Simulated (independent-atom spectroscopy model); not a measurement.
**Electron backscattering and penetration of PbSeO₃**

Material: PbSeO₃, density 6.966 g/cm³ (from a cell in the Crystallography Open Database). Monte Carlo simulation with 6000 electron tracks, free-atom Dirac elastic cross sections and the Joy-Luo stopping power; no straggling, secondaries or channelling.

Beam tilt 0° from the normal.

```csv
beam (keV),backscatter coefficient,mean exit energy / beam energy,depth holding 99 % of tracks (nm),median deposition depth (nm),radius holding 90 % of exits (nm)
3,0.36,0.71,82,24,38
10,0.39,0.74,480,140,240
30,0.41,0.74,2700,770,1400
```

Run: 1.3 s of CPU time on 1 thread of Intel(R) Xeon(R) Processor @ 2.60GHz (shared host), peak memory 0.87 GiB.
